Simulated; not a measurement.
# LaC2 (I4/mmm): electron localisation function with PBE

Aim: the electron localisation function of LaC2 with PBE.

Program: an electronic-structure code. These are calculated values, not measurements. Logs are shortened: lines on timing, memory, paths and dates and some standing lists are left out, and cuts for length are marked.

## (1) The cell of the first run

The structure is tetragonal, space group I4/mmm (No. 139). Conventional cell: a = 3.986 Å, b = 3.986 Å, c = 6.658 Å, α = 90.00°, β = 90.00°, γ = 90.00°. La (site symmetry 4/mmm) is surrounded by 10 C at 2.68 to 2.89 Å. C (site symmetry 4mm) is surrounded by 1 C at 1.29 Å.

## (2) Electron localisation function, PBE (volume scaled by 1.04)

input.yaml

```yaml
crystal:
  lattice:
    - [3.98576909, 0.0, 0.0]
    - [0.0, 3.98576909, 0.0]
    - [0.0, 0.0, 6.6584836]
  atoms:
    - { symbol: La, position: [0.0, 0.0, 0.0] }
    - { symbol: La, position: [0.5, 0.5, 0.5] }
    - { symbol: C, position: [0.5, 0.5, 0.097] }
    - { symbol: C, position: [0.5, 0.5, 0.903] }
    - { symbol: C, position: [0.0, 0.0, 0.597] }
    - { symbol: C, position: [0.0, 0.0, 0.403] }
hamiltonian:
  xc: pbe
  pseudopotentials: { kind: paw }
kpoints:
  mp_grid: { grid: [7, 7, 4] }
scf:
  occupations: { method: gaussian, width: 0.05 }
output:
  forces: true
  stress: true
  eigenvalues: true
  write_density: true
  write_potential: true
  elf: true
  volumetric_format: npy
```

Potentials or basis: built-in PAW.

Command:

```sh
$ dft run input.yaml --threads 2 --pin off --max-ram 5632MiB --backend cpu --events-out ev --progress --plain --runs-dir out
```

Log:

```text
Warning: RAYON_NUM_THREADS=2 ignored (pool sized by the plan → 2); use --threads N
Engine: dft, aarch64-unknown-linux-gnu
Pseudopotentials: kind: paw
Pseudopotential: La, paw, valence charge 11, recommended cutoff 420 eV (normal), La.paw
Pseudopotential: C, paw, valence charge 4, recommended cutoff 420 eV (normal), C.paw
Functional definition: PBE
  parameter kappa = 0.804
  parameter beta = 0.06672455060314922
  exchange = pbe_x(kappa = kappa, mu = beta*pi^2/3)
  correlation = pbe_c(beta = beta)
Crystal: 6 atoms, lattice volume = 105.779 Å³
Basis set: ecut = 420 eV, 2079 PW (Γ), exchange–correlation on 54×54×90 points (8 copies of the dense FFT grid, shifted against one another)
Bands: 25, of which v1, the nominal top of the filled ones, is band 19 counted from 1 (18 counted from 0)
Symmetry: 32 space group operations
Space group: I4/mmm (ITA 139), of the structure as read, at distance tolerance 4.7e-5 Å
k-points: 30 of 196
Non-local potential: La, projectors of the file, l = 0: 3, l = 1: 2, l = 2: 2, l = 3: 3
Non-local potential: C, projectors of the file, l = 0: 2, l = 1: 2, l = 2: 1
PAW form: soft (Blöchl's): semilocal exchange-correlation on the pseudo side does not see the compensation charge
PAW one-centre angular grid: La, 590 points (default); XC on 64 Gauss nodes
PAW one-centre angular grid: C, 110 points (default); XC on 64 Gauss nodes
Initial density: superposition of atomic densities (neutral atoms: chi_scale 0, normalization atom), corrected by the library's trained network
Initial wavefunctions: pseudopotential atomic-orbital guess
Functional: x = pbe(κ = 0.804, μ = 0.2195149727645171), c = pbe(β = 0.06672455060314922)
SCF iter   1: F=—  HF=-13504.892886 eV  |F-HF|=—  |Δ(HF+E_count)|=         —  Δρ=2.45e-3  dr2=1.10e-2  ethr=1.77e-3  ⟨swp⟩=4.9  Hψ=3404  notcnv=0
preconditioner: auto → Resta (q_TF=auto, 2.300 Å⁻¹)  ε∞=4.6  [insulator: Δε(μ)=0.106 eV  Ē_g=11.027 eV  σ=0.050 eV  W_gap=0.57  n_scr=20 (ndim 8)  ℏωp=21.1 eV  f_vac=0.000  D(μ)=1.58/eV (n_scr^D=6)  ε∞_Penn≈4.6]
SCF iter   2: F=—  HF=-13504.891278 eV  |F-HF|=—  |Δ(HF+E_count)|=   1.61e-3  Δρ=9.86e-4  dr2=8.71e-4  ethr=2.90e-5  ⟨swp⟩=2.9  Hψ=1710  notcnv=0  defer=28
SCF iter   3: F=—  HF=-13504.892682 eV  |F-HF|=—  |Δ(HF+E_count)|=   1.40e-3  Δρ=4.67e-4  dr2=1.85e-4  ethr=2.29e-6  ⟨swp⟩=2.0  Hψ=1209  notcnv=0  defer=28
SCF iter   4: F=—  HF=-13504.892951 eV  |F-HF|=—  |Δ(HF+E_count)|=   2.69e-4  Δρ=6.17e-5  dr2=4.32e-6  ethr=4.86e-7  ⟨swp⟩=2.8  Hψ=1291  notcnv=0  defer=28
SCF iter   5: F=—  HF=-13504.892947 eV  |F-HF|=—  |Δ(HF+E_count)|=   4.42e-6  Δρ=1.73e-5  dr2=2.87e-7  ethr=1.14e-8  ⟨swp⟩=2.1  Hψ=1080  notcnv=0  defer=28
SCF iter   6: F=-13504.892947 eV  HF=-13504.892947 eV  |F-HF|=6.53e-9  |Δ(HF+E_count)|=   3.84e-7  Δρ=2.82e-6  dr2=8.22e-9  ethr=2.63e-10  ⟨swp⟩=15.6  Hψ=6333  notcnv=0
SCF 1 converged in 6 iterations: F = -13504.892947 eV  dr2 = 8.22e-9
SCF converged after 6 iterations
Free energy (F): -13504.892947 eV
Harris-Foulkes:  -13504.892947 eV  (|F-HF|=6.53e-9)
Internal energy: -13504.891007 eV  (E = F + TS)
E sigma→0 (E₀):  -13504.891977 eV
Entropy (-TS):   -0.001940 eV (-0.323 meV/atom)
Fermi energy:    10.092420 eV
--- Per-component energies (eV) ---
  E_band       = -74.288394
  E_kinetic    = 726.888821
  E_local      = -1062.302409  (includes V_loc(G=0)·N_el)
  E_nonlocal   = 303.244703
  E_hartree    = 319.467326
  E_xc         = -467.318582
  E_vxc        = -528.139453  (∫ρ·V_xc dr)
  E_paw        = -11228.951401  (= ΣΔE_a)
  E_vpaw       = -152.914530  (= ΣTr[D̂ρ^β])
  E_aug_tail   = 0.000024  (compensation charges beyond the density's cutoff)
  E_ewald      = -2095.919489
  E_smearing   = -0.001940  (= −TS)
  E_closure    = 0.000000  (closes the sum)
  Σ components = -13504.892947   (vs F -13504.892947, Δ=0.00e0)
--- Forces (eV/Å), atoms counted from 1 ---
  atom   1  La     0.00000000    -0.00000000    -0.00000000
  atom   2  La     0.00000000    -0.00000000    -0.00000000
  atom   3  C     -0.00000000    -0.00000000     0.29719877
  atom   4  C      0.00000000     0.00000000    -0.29719877
  atom   5  C     -0.00000000    -0.00000000     0.29719877
  atom   6  C      0.00000000     0.00000000    -0.29719877
  max |Σ_I F_I| component: 1.11e-16 eV/Å
--- Stress (GPa, compression-positive) ---
       -1.945419       0.000000       0.000000
        0.000000      -1.945419       0.000000
        0.000000       0.000000      -3.330458
  P = ⅓ Tr σ = -2.4071 GPa (-24.071 kbar)
--- Band table (eV; the first three rows and the last of 30) ---
  k-point 0: bands = ["-22.6661", "-22.6163", "-6.6646", "-6.3382", "-6.3382", "-6.2043", "-6.2043", "-6.0530", "-4.7326", "-4.6458", "4.4298", "4.9916", "5.2790", "6.5804", "6.5804", "6.7754", "6.7754", "7.2998", "9.3843", "9.9914", "9.9914", "10.5692", "11.7182", "12.0705", "12.0817"]
  k-point 1: bands = ["-22.6589", "-22.6236", "-6.6166", "-6.3189", "-6.3189", "-6.2242", "-6.2242", "-6.2059", "-4.6199", "-4.5852", "4.0756", "4.0804", "6.5049", "6.5784", "6.5784", "6.7052", "6.7052", "7.5611", "9.5108", "10.3136", "10.3962", "10.3962", "11.8428", "11.9611", "11.9611"]
  k-point 2: bands = ["-22.6413", "-22.6413", "-6.4566", "-6.4566", "-6.2718", "-6.2718", "-6.2718", "-6.2718", "-4.5224", "-4.5224", "3.7387", "3.7387", "6.6085", "6.6085", "6.6085", "6.6085", "7.4896", "7.4896", "9.8596", "9.8596", "11.3088", "11.3088", "11.3088", "11.3088", "12.0067"]
  k-point 29: bands = ["-22.5713", "-22.5713", "-6.7981", "-6.7981", "-6.6910", "-6.6910", "-6.2777", "-6.2777", "-4.4216", "-4.4216", "3.9166", "3.9166", "6.2290", "6.2290", "6.4004", "6.4004", "7.6844", "7.6844", "9.8815", "9.8815", "9.9960", "9.9960", "11.9700", "11.9700", "11.9956"]
```

Run time: 4.6 s. Hardware: 2 threads of Arm Neoverse V1, shared host; peak memory 0.39 GiB.

What came out:

| Property | Result |
| --- | --- |
| Free energy | -13504.8929 eV |
| Pressure | -2.4 GPa |
| Largest force | 0.297 eV/Å |
| Band gap on the k mesh | none (metal or under the smearing width) |

Forces in eV/Å, atoms in the order of the input:
```
La   0.000  0.000  0.000
La   0.000  0.000  0.000
C    0.000  0.000  0.297
C    0.000  0.000 -0.297
C    0.000  0.000  0.297
C    0.000  0.000 -0.297
```

Levels at points of the mesh, in eV from the Fermi level:
| k point | band 17 | band 18 | band 19 | band 20 | band 21 | band 22 |
| --- | --- | --- | --- | --- | --- | --- |
| (0.00, 0.00, 0.00) | -3.32 | -2.79 | -0.71 | -0.10 | -0.10 | 0.48 |
| (0.00, 0.00, -0.50) | -2.60 | -2.60 | -0.23 | -0.23 | 1.22 | 1.22 |
